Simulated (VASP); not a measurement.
The system is BaZn2As2.

```xyz
5
Lattice="-2.0538 2.0538 6.8110 2.0538 -2.0538 6.8110 2.0538 2.0538 -6.8110" Properties=species:S:1:pos:R:3 pbc="T T T"
Ba    0.0000    0.0000    0.0000
Zn    0.0000    2.0538    3.4055
Zn    2.0538    0.0000    3.4055
As    0.0000    0.0000    8.6991
As    0.0000    0.0000    4.9228
```

The cell is a database's computed one.

```yaml
Program: VASP 6.6.1
Task: relaxation of cell and atoms
Functional: AM05
Potentials_or_basis: VASP PAW PBE potentials, release 64 (Ba_sv, Zn, As)
Cutoff: 600 eV
k_mesh: 12 × 12 × 12
Occupations: gaussian, width 0.03 eV
Spin: no spin polarisation
```

At the start: pressure -0.7 GPa; volume 22.98 Å³/atom.

**Question.** Where does the relaxation end?

**Answer.** Over 7 steps the energy falls by 2.2 meV/atom and the volume is 22.53 Å³/atom (-2.0 %); space group I4/mmm (No. 139, to 0.05 Å).

The path:
```
step  energy change (eV)  largest force (eV/Å)  pressure (GPa)  volume (Å³)
   1              0.0000                0.1611           -0.67       114.92
   2             -0.0061                0.1708            0.03       113.32
   3             -0.0066                0.1736            0.28       112.78
   4             -0.0099                0.0661            0.09       112.73
   5             -0.0106                0.0149           -0.03       112.69
   6             -0.0106                0.0110           -0.02       112.69
   7             -0.0108                0.0045            0.02       112.64
```

Final structure:
```xyz
5
Lattice="-2.0465 2.0465 6.7240 2.0465 -2.0465 6.7240 2.0465 2.0465 -6.7240" Properties=species:S:1:pos:R:3 pbc="T T T"
Ba    0.0000    0.0000   13.4480
Zn    0.0000    2.0465    3.3620
Zn    2.0465    0.0000    3.3620
As    0.0000    0.0000    8.5558
As    2.0465    2.0465   -1.8318
```

Caveat: the PAW data sets were made with another functional, which shifts forces and pressure a little.

Time and hardware: the AM05 cell relaxation behind this (5 atoms in its input) took 43 min of wall time on one MPI rank of Intel Xeon 6975P-C (Granite Rapids). Command: `mpirun -np 1 vasp_std > vasp.out`. The host was shared, so the time is rough.
